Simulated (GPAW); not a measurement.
Crystal: Ti3Sn.

```
Sn Ti
1.0
     0.00000    3.30520    3.30520
     3.30520    0.00000    3.30520
     3.30520    3.30520    0.00000
Sn Ti
1 3
Cartesian
  3.3052 3.3052 3.3052
  0.0000 0.0000 0.0000
  1.6526 1.6526 1.6526
  4.9578 4.9578 4.9578
```

Measurements of this composition are mostly on another form, of space group No. 194.

| Quantity | Value |
| --- | --- |
| Program | GPAW 26.7.0 |
| Task | relaxation of cell and atoms |
| Functional | PBEsol |
| Dispersion | D4 |
| Potentials or basis | PAW data sets generated in the run's folder for this functional |
| Cutoff | 600 eV |
| Basis | pw |
| k mesh | 7 × 7 × 7 |
| Occupations | fermi-dirac, width 0.05 eV |
| Spin | no spin polarisation |

At the start: pressure -7.1 GPa; volume 18.05 Å³/atom.

Problem. Where does the relaxation end?

Solution. Over 4 steps the energy falls by 20.8 meV/atom and the volume is 16.98 Å³/atom (-6.0 %); space group Fm-3m (No. 225, to 0.05 Å).

The path:
```tsv
step	energy change (eV)	largest force (eV/Å)	pressure (GPa)	volume (Å³)
1	0.0000	0.0000	-7.10	72.21
2	-0.0232	0.0000	-6.22	71.60
3	-0.0816	0.0000	0.48	67.65
4	-0.0832	0.0000	-0.03	67.91
```

Final structure:
```
CELL_PARAMETERS angstrom
0.00000 3.23826 3.23826
3.23826 0.00000 3.23826
3.23826 3.23826 0.00000
ATOMIC_POSITIONS crystal
Sn 0.50000 0.50000 0.50000
Ti 0.00000 0.00000 0.00000
Ti 0.25000 0.25000 0.25000
Ti 0.75000 0.75000 0.75000
```

Caveat: the real-space grid changes only in steps as the cell moves; pairwise dispersion overbinds metals, which lowers pressure and volume.

Time and hardware: the PBEsol+D4 cell relaxation behind this (4 atoms in its input) took 2.8 min of wall time on one thread of AMD EPYC 9R45 (Zen 5). The host was shared with other jobs, which can slow a run.
